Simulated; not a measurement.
BAsO$_{4}$: the gap under pressure

BAsO$_{4}$, I-4, a = 4.439 Å, c = 6.742 Å. The structure is a COD entry; whether it is the stable form wasn't checked. The program: LDA, PAW, 420 eV, Γ-centred 8×8×8 mesh on 6 atoms, Gaussian smearing 0.02 eV; no spin polarisation. Cell and atoms are relaxed at each pressure, and no other structure is tried, so the rows at high pressure may lie past a change of phase. The gap is sought over the whole zone. The pressures are the targets, met within 0.03 GPa.

| P (GPa) | gap y (eV) |
| --- | --- |
| -1.0 | ? |
| 0.0 | 4.722 |
| 1.0 | 4.741 |
| 4.0 | 4.794 |
| 12.0 | 4.758 |
| 25.0 | 4.728 |
| 50.0 | 4.881 |
| 90.0 | 5.125 |

**Question.** Fit y = E0 + αP + βP² to the other rows and predict the missing gap.

**Answer.** Least squares on the rows shown. y = 4.7473 − 0.00033504 P + 5.0868×10⁻⁵ P². So α = -0.3 meV/GPa, but the rows at 0 and 1 GPa alone give 20 meV/GPa, so the parabola doesn't give the slope at zero pressure. With a term in P³ added, the coefficient of P becomes -0.002493, 644 % more, which shows how far this figure hangs on the form. At P = -1.0 the fit asked for gives 4.748 eV. The run gave 4.698 eV, so the fit is 0.050 eV too high, within twice the rms miss on the fitted rows (0.028 eV): the form describes this series only roughly. Note that among the fitted rows a band edge sits at another point of the zone at 12, 25, 50, 90 GPa than at zero pressure, so one curve spans more than one gap.

The mesh isn't the same in all rows (8×8×8, 10×10×10). Semilocal functionals give gaps under the measured ones; changes of the gap mostly carry over better.

Run times: 15 of the runs behind this (inputs of 6 atoms) needed 19 s to 3.1 min of wall time each (median 87 s), on one thread of Arm Neoverse V1 or Arm Neoverse V2. Among them: LDA cell relaxation, 1.9 min. Launch command: `dft run input.yaml --threads 1 --pin off --max-ram 2560MiB --backend cpu --events-out ev --progress --plain --runs-dir out`. The hosts were shared with other jobs. The program was a development build.
